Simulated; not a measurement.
**Run record: relaxation of ZrCl (R-3m)**

The sound run that this one varies used PBEsol, PAW on the program's default frozen-core files (fitted under PBE), scalar-relativistic.

Command line:

```sh
dft run input.yaml --threads 2 --pin off --max-ram 5120MiB --backend cpu --events-out ev --progress --plain --runs-dir out
```

Input file:

```yaml
crystal:
  lattice:
    - [1.705, 0.98438220897, 8.8866666667]
    - [-1.705, 0.98438220897, 8.8866666667]
    - [0.0, -1.96876441794, 8.8866666667]
  atoms:
    - { symbol: Zr, position: [0.1276, 0.1276, 0.1276], spin: 2.0 }
    - { symbol: Zr, position: [0.8724, 0.8724, 0.8724] }
    - { symbol: Cl, position: [0.3708, 0.3708, 0.3708] }
    - { symbol: Cl, position: [0.6292, 0.6292, 0.6292] }
kpoints:
  mp_grid: { grid: [10, 10, 10] }
scf:
  occupations: { method: fermi_dirac, width: 0.08 }
  max_iter: 100
hamiltonian:
  xc: pbesol
  pseudopotentials: { kind: paw }
relax:
  f_tol: 0.002
  max_steps: 80
  cell: {}
output:
  forces: true
  stress: true
```

Problem. Something in this input is wrong on purpose. What is it, and how does the run end?

Solution. Kind of fault: a moment without spin polarisation. Changed against the sound input: crystal.atoms[0].spin = 2.0; scf.max_iter = 100. The program refused the input.

The program printed:

```
Error: inconsistent input (magnetization.spin_polarized): false but per-atom `spin:`, `per_species`, `initial_magnetization`, `magnetic_field`, or `spin_locking` is set
```

Timing: the run behind this (4 atoms in its input) lasted 0.02 s of wall time on 2 threads of Intel Xeon Platinum 8488C (Sapphire Rapids). The host was shared, so the time is rough. The program was a development build.
